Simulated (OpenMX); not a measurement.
# MgS (Niningerite) (Fm-3m) in OpenMX: atomic charges with LDA-PW92

Aim: the atomic charges of MgS (Niningerite) with LDA-PW92.

Everything below comes from runs of OpenMX 3.8.5. Logs are shortened: lines on timing, memory, paths and dates and some standing lists are left out, and cuts for length are marked.

## Step 1: The undisturbed crystal

Symmetry: Fm-3m, No. 225, cubic system. The conventional cell has a = 5.203 Å, b = 5.203 Å, c = 5.203 Å, α = 90.00°, β = 90.00°, γ = 90.00°. S (site symmetry m-3m) has 6 Mg at 2.60 Å as nearest neighbours. Around Mg (site symmetry m-3m) lie 6 S at 2.60 Å.

## Step 2: Atomic charges, LDA-PW92, collinear spin, ferromagnetic start (atoms moved at random, drawn with an rms of 0.15 Å)

Contents of MgS.dat:

```
System.CurrrentDirectory             ./
System.Name                          MgS
DATA.PATH                            ./DFT_DATA13
level.of.stdout                      1
level.of.fileout                     1
Species.Number                       2
<Definition.of.Atomic.Species
  S   S7.0-s2p2d1            S_CA13
  Mg  Mg7.0-s3p2             Mg_CA13
Definition.of.Atomic.Species>

Atoms.Number                         2
Atoms.SpeciesAndCoordinates.Unit     FRAC
<Atoms.SpeciesAndCoordinates
    1  S     0.5015130000    0.4830990000    0.4756020000   3.250  2.750
    2  Mg    0.0084200000   -0.0355910000   -0.0430670000   4.000  4.000
Atoms.SpeciesAndCoordinates>

Atoms.UnitVectors.Unit               Ang
<Atoms.UnitVectors
     0.0000000000    2.6016500000    2.6016500000
     2.6016500000    0.0000000000    2.6016500000
     2.6016500000    2.6016500000    0.0000000000
Atoms.UnitVectors>

scf.XcType                           LSDA-PW
scf.SpinPolarization                 on
scf.ElectronicTemperature            580.226
scf.energycutoff                     500.0
scf.maxIter                          100
scf.EigenvalueSolver                 band
scf.Kgrid                            9 9 9
scf.Mixing.Type                      rmm-diisk
scf.Init.Mixing.Weight               0.05
scf.Min.Mixing.Weight                0.001
scf.Max.Mixing.Weight                0.3
scf.Mixing.History                   25
scf.Mixing.StartPulay                8
scf.criterion                        1.0e-8
scf.stress.tensor                    on
MD.Type                              nomd
Voronoi.charge                       on
Energy.Decomposition                 on
```

Potentials or basis: OpenMX 2013 LDA set, S7.0-s2p2d1, Mg7.0-s3p2, grid cutoff 500 Ry.

On the command line:

```bash
openmx MgS.dat -nt 1 > MgS.std
```

MgS.out:

```text
Required cutoff energy (Ryd) for 3D-grids = 500.0000
      Used cutoff energy (Ryd) for 3D-grids = 489.9882, 489.9882, 489.9882
  Num. of grids of a-, b-, and c-axes = 40, 40, 40

  Num.Grid1.    40
  Num.Grid2.    40
  Num.Grid3.    40

  Cell_Volume =    237.669315029541 (Bohr^3)
  GridVol     =      0.003713583047 (Bohr^3)
  Cell vectors (bohr) of the grid cell (gtv)
    gtv_a =  0.000000000000,  0.122910140455,  0.122910140455
    gtv_b =  0.122910140455,  0.000000000000,  0.122910140455
    gtv_c =  0.122910140455,  0.122910140455,  0.000000000000
    |gtv_a| =  0.173821187584
    |gtv_b| =  0.173821187584
    |gtv_c| =  0.173821187584

***********************************************************

***********************************************************
                  SCF history at MD= 1
***********************************************************

   SCF=   1  NormRD=  1.000000000000  Uele= -13.540898711357
   SCF=   2  NormRD=  1.367107709198  Uele= -13.542750902315
   SCF=   3  NormRD=  1.332060975286  Uele= -13.543148133289
   SCF=   4  NormRD=  0.766229184970  Uele= -13.551606889475
   SCF=   5  NormRD=  0.488124153814  Uele= -13.563295170863
   SCF=   6  NormRD=  0.335651195465  Uele= -13.573605377971
   SCF=   7  NormRD=  0.240084935937  Uele= -13.581719402909
   SCF=   8  NormRD=  0.119917346170  Uele= -13.587824498895
   SCF=   9  NormRD=  0.029475781600  Uele= -13.602302306037
   SCF=  10  NormRD=  0.011937257617  Uele= -13.604371758367
   SCF=  11  NormRD=  0.005040645462  Uele= -13.603905336540
   SCF=  12  NormRD=  0.002446573510  Uele= -13.603857463369
   SCF=  13  NormRD=  0.000759437361  Uele= -13.603890887606
   SCF=  14  NormRD=  0.000163599166  Uele= -13.603884802339
   SCF=  15  NormRD=  0.000047558833  Uele= -13.603884625185
   SCF=  16  NormRD=  0.000012574764  Uele= -13.603884637517
   SCF=  17  NormRD=  0.000002713905  Uele= -13.603884607689
   SCF=  18  NormRD=  0.000000187087  Uele= -13.603884608113

***********************************************************
        Total energy (Hartree) at MD = 1
***********************************************************

  Uele.        -13.603884608113

  Ukin.         42.493358852548
  UH0.        -504.643959640546
  UH1.           0.017066345355
  Una.         -27.963900143446
  Unl.         -16.644478095098
  Uxc0.         -5.692449073182
  Uxc1.         -5.692449075032
  Ucore.       468.062832745173
  Uhub.          0.000000000000
  Ucs.           0.000000000000
  Uzs.           0.000000000000
  Uzo.           0.000000000000
  Uef.           0.000000000000
  UvdW           0.000000000000
  Utot.        -50.063978084226

  Note:
[... 19 lines left out ...]
  (see also PRB 72, 045121(2005) for the energy contributions)

  Chemical potential (Hartree)      -0.177001953125

***********************************************************
           Eigenvalues (Hartree) of SCF KS-eq.
***********************************************************

   Chemical Potential (Hatree) =  -0.17700195312500
   Number of States            =  14.00000000000003
   Eigenvalues
              Up-spin           Down-spin

   kloop=0
   k1=  -0.44444 k2=  -0.44445 k3=  -0.44444

    1   -1.74697135815704  -1.74697135647703
[... 68 lines left out ...]
            multiple
  s           0    0.889849693  0.889849700   1.779699393  -0.000000006
   sum over m      0.889849693  0.889849700   1.779699393  -0.000000006
  s           1    0.033664920  0.033664917   0.067329837   0.000000002
   sum over m      0.033664920  0.033664917   0.067329837   0.000000002
   sum over m+mul  0.923514613  0.923514617   1.847029230  -0.000000004
  px          0    0.752656154  0.752656167   1.505312321  -0.000000013
  py          0    0.751814936  0.751814949   1.503629884  -0.000000013
  pz          0    0.751814461  0.751814474   1.503628935  -0.000000013
   sum over m      2.256285551  2.256285590   4.512571141  -0.000000039
  px          1    0.019432184  0.019432183   0.038864367   0.000000001
  py          1    0.019384357  0.019384356   0.038768713   0.000000001
  pz          1    0.019384517  0.019384516   0.038769033   0.000000001
   sum over m      0.058201058  0.058201054   0.116402113   0.000000004
   sum over m+mul  2.314486609  2.314486645   4.628973253  -0.000000036
  d3z^2-r^2   0    0.006799836  0.006799836   0.013599673   0.000000000
  dx^2-y^2    0    0.006854795  0.006854795   0.013709591   0.000000000
  dxy         0    0.007171974  0.007171974   0.014343948   0.000000000
  dxz         0    0.007171954  0.007171954   0.014343908   0.000000000
  dyz         0    0.007191262  0.007191262   0.014382524   0.000000000
   sum over m      0.035189822  0.035189821   0.070379643   0.000000001
   sum over m+mul  0.035189822  0.035189821   0.070379643   0.000000001

    2   Mg          Up spin      Down spin     Sum           Diff
            multiple
  s           0    0.276229538  0.276229524   0.552459062   0.000000014
   sum over m      0.276229538  0.276229524   0.552459062   0.000000014
  s           1   -0.003962298 -0.003962297  -0.007924595  -0.000000000
   sum over m     -0.003962298 -0.003962297  -0.007924595  -0.000000000
  s           2   -0.003515760 -0.003515760  -0.007031520   0.000000000
   sum over m     -0.003515760 -0.003515760  -0.007031520   0.000000000
   sum over m+mul  0.268751481  0.268751467   0.537502948   0.000000014
  px          0    1.000144019  1.000144019   2.000288038   0.000000000
  py          0    1.000175845  1.000175845   2.000351691   0.000000000
  pz          0    1.000174538  1.000174537   2.000349075   0.000000000
   sum over m      3.000494402  3.000494402   6.000988804   0.000000000
  px          1    0.152028766  0.152028758   0.304057524   0.000000008
  py          1    0.152765210  0.152765202   0.305530412   0.000000008
  pz          1    0.152769097  0.152769089   0.305538186   0.000000008
   sum over m      0.457563073  0.457563049   0.915126122   0.000000024
   sum over m+mul  3.458057475  3.458057451   6.916114926   0.000000024

***********************************************************
                     Voronoi charges
***********************************************************

  Sum of Voronoi charges for up    =  6.999997371314
  Sum of Voronoi charges for down  =  6.999997371314
  Sum of Voronoi charges for total = 13.999994742628

  Total spin magnetic moment (muB) by Voronoi charges  =  0.000000000000

                     Up spin      Down spin     Sum           Diff       Voronoi Volume (Ang.^3)
       Atom=   1   3.224566599  3.224566605   6.449133204  -0.000000006  17.609482804
       Atom=   2   3.775430772  3.775430766   7.550861539   0.000000006  17.609483676

***********************************************************
            Decomposed energies in Hartree unit
***********************************************************

  Total energy (Hartree) = -50.063978084229333

  Decomposed energies (Hartree) with respect to atom

                Utot              Ukin       Una        Unl         UH1       Uxc        Ucore+UH0   Uef        Uhub       Ucs        Uzs        Uzo        Uvdw
     1    S    -10.703298740193    3.94046   -5.13412    1.51541    0.00399   -2.78985   -8.23919    0.00000    0.00000    0.00000    0.00000    0.00000    0.00000
     2   Mg    -39.360679344036   38.55289  -22.82978  -18.15988    0.01308   -8.59505  -28.34194    0.00000    0.00000    0.00000    0.00000    0.00000    0.00000

  Decomposed energies (Hartree) with respect to atomic orbital

    1    S          Utot       Ukin       Una        Unl         UH1       Uxc        Ucore+UH0  Uef        Uhub       Ucs        Uzs        Uzo        Uvdw
            multiple
  s           0    -1.62872    0.74974   -1.77128    0.73585    0.03821   -0.74745   -0.63378    0.00000    0.00000    0.00000    0.00000    0.00000    0.00000
  s           1    -0.68857    0.02958   -0.04401    0.01927   -0.00975   -0.04988   -0.63378    0.00000    0.00000    0.00000    0.00000    0.00000    0.00000
  px          0    -0.99296    0.99700   -1.05551    0.24800    0.01828   -0.56694   -0.63378    0.00000    0.00000    0.00000    0.00000    0.00000    0.00000
  py          0    -0.99213    0.99497   -1.05188    0.24636    0.01811   -0.56589   -0.63378    0.00000    0.00000    0.00000    0.00000    0.00000    0.00000
  pz          0    -0.99213    0.99497   -1.05188    0.24636    0.01811   -0.56589   -0.63378    0.00000    0.00000    0.00000    0.00000    0.00000    0.00000
  px          1    -0.67766    0.05042   -0.04556    0.00563   -0.00874   -0.04563   -0.63378    0.00000    0.00000    0.00000    0.00000    0.00000    0.00000
  py          1    -0.67756    0.05049   -0.04567    0.00578   -0.00874   -0.04564   -0.63378    0.00000    0.00000    0.00000    0.00000    0.00000    0.00000
  pz          1    -0.67756    0.05049   -0.04567    0.00578   -0.00874   -0.04564   -0.63378    0.00000    0.00000    0.00000    0.00000    0.00000    0.00000
  d3z^2-r^2   0    -0.67523    0.00448   -0.00549    0.00160   -0.01059   -0.03145   -0.63378    0.00000    0.00000    0.00000    0.00000    0.00000    0.00000
  dx^2-y^2    0    -0.67527    0.00462   -0.00565    0.00164   -0.01059   -0.03150   -0.63378    0.00000    0.00000    0.00000    0.00000    0.00000    0.00000
  dxy         0    -0.67518    0.00457   -0.00384   -0.00028   -0.01053   -0.03131   -0.63378    0.00000    0.00000    0.00000    0.00000    0.00000    0.00000
  dxz         0    -0.67518    0.00457   -0.00384   -0.00028   -0.01053   -0.03131   -0.63378    0.00000    0.00000    0.00000    0.00000    0.00000    0.00000
  dyz         0    -0.67518    0.00458   -0.00383   -0.00029   -0.01053   -0.03132   -0.63378    0.00000    0.00000    0.00000    0.00000    0.00000    0.00000

    2   Mg          Utot       Ukin       Una        Unl         UH1       Uxc        Ucore+UH0  Uef        Uhub       Ucs        Uzs        Uzo        Uvdw
            multiple
  s           0    -3.56143    0.09230   -0.18944    0.07705    0.01906   -0.41129   -3.14910    0.00000    0.00000    0.00000    0.00000    0.00000    0.00000
  s           1    -3.37909    0.00615    0.00399   -0.00533    0.01950   -0.25430   -3.14910    0.00000    0.00000    0.00000    0.00000    0.00000    0.00000
  s           2    -3.38415   -0.00444    0.00204    0.00271    0.01924   -0.25461   -3.14910    0.00000    0.00000    0.00000    0.00000    0.00000    0.00000
  px          0    -6.20626   12.68129   -7.41831   -6.07478   -0.03618   -2.20917   -3.14910    0.00000    0.00000    0.00000    0.00000    0.00000    0.00000
  py          0    -6.20625   12.67898   -7.41729   -6.07371   -0.03627   -2.20885   -3.14910    0.00000    0.00000    0.00000    0.00000    0.00000    0.00000
  pz          0    -6.20635   12.67900   -7.41730   -6.07372   -0.03627   -2.20896   -3.14910    0.00000    0.00000    0.00000    0.00000    0.00000    0.00000
  px          1    -3.47227    0.14019   -0.13151   -0.00407    0.02136   -0.34913   -3.14910    0.00000    0.00000    0.00000    0.00000    0.00000    0.00000
  py          1    -3.47244    0.13968   -0.13097   -0.00401    0.02132   -0.34936   -3.14910    0.00000    0.00000    0.00000    0.00000    0.00000    0.00000
  pz          1    -3.47244    0.13975   -0.13100   -0.00404    0.02132   -0.34937   -3.14910    0.00000    0.00000    0.00000    0.00000    0.00000    0.00000

***********************************************************
       xyz-coordinates (Ang) and forces (Hartree/Bohr)
***********************************************************

<coordinates.forces
  2
    1     S     2.49420   2.54211   2.56162  -0.007149909370 -0.002130126800 -0.002134423270
    2    Mg     4.99866   2.51151   2.53096   0.007092605328  0.002327898897  0.002144062478
coordinates.forces>

***********************************************************
       Fractional coordinates of the final structure
***********************************************************

     1      S     0.50151300000000   0.48309900000000   0.47560200000000
     2     Mg     0.00842000000000   0.96440900000000   0.95693300000000
```

Wall time 3.6 min (1 thread of Arm Neoverse V1, shared host); peak memory 0.65 GiB.

What came out:

* Free energy: -1362.3102 eV
* Pressure: -2.6 GPa
* Largest force: 0.399 eV/Å
* Band gap on the k mesh: 2.57 eV, indirect (least direct gap 3.54 eV)
* Net moment: 0.00 μB per cell
* Mulliken charges: S -0.55; Mg +0.55 e
* Voronoi charges: S -0.45; Mg +0.45 e

Forces in eV/Å, atoms in the order of the input:
```
S   -0.368 -0.110 -0.110
Mg   0.365  0.120  0.110
```

Caveat: Mulliken charges move with the basis; Voronoi charges part space midway between atoms, whatever their sizes; an odd mesh through Γ misses points on the zone boundary, where band edges often lie; the basis of atomic orbitals isn't converged, which shifts pressures, moduli and gaps.
